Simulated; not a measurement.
# TaF3 under changes of volume

One of the cells (14.843 Å³/atom); the others are scaled copies at fixed shape and fractional positions:

```xyz
4
Lattice="3.9012 0.0000 0.0000 0.0000 3.9012 0.0000 0.0000 0.0000 3.9012" Properties=species:S:1:pos:R:3 pbc="T T T"
Ta    0.0000    0.0000    0.0000
F     0.0000    0.0000    1.9506
F     0.0000    1.9506    0.0000
F     1.9506    0.0000    0.0000
```

```yaml
Program: an electronic-structure code
Functional: r2SCAN
Potentials_or_basis: built-in PAW
Cutoff: "500 eV (not typed: the program's choice for these potentials)"
k_mesh: 7 × 7 × 7
Occupations: fermi-dirac, width 0.05 eV
Spin: no spin polarisation
```

| volume (Å³/atom) | energy over the lowest point (meV/atom) | pressure (GPa) |
| --- | --- | --- |
| 13.953 | 254.59 | 36.6 |
| 14.250 | 191.92 | 31.4 |
| 14.547 | 138.34 | 26.7 |
| 14.843 | 92.94 | 22.4 |
| 15.140 | 55.17 | 18.5 |
| 15.437 | ? | ? |
| 15.734 | 0.00 | 11.7 |

Problem. What does the run at 15.437 Å³/atom give?

Solution. Energy over the lowest point 24.43 meV/atom; pressure 14.9 GPa.

Worked out: A Birch-Murnaghan fit of order 3 (a polynomial in V^(-2/3)) to the other rows has no minimum within the range. It gives 24.33 meV/atom at 15.437 Å³/atom, against the run's 24.43, and -dE/dV = 14.8 GPa, against 14.9.

Energies are extrapolated to zero smearing.

Caveats: the PAW data sets come from PBE, with cores solved anew for the run's functional, which leaves a small shift of forces and pressure.

Run times: 7 timed runs behind this (r2SCAN single point; inputs of 4 atoms) took 3.7 to 6 s of wall time each (median 4.1 s), on one thread of Intel Xeon at 2.3 GHz. Launch command: `dft run input.yaml --threads 1 --pin off --max-ram 3584MiB --backend cpu --events-out ev --progress --plain --runs-dir out`. The hosts were shared with other jobs. The program was a development build.
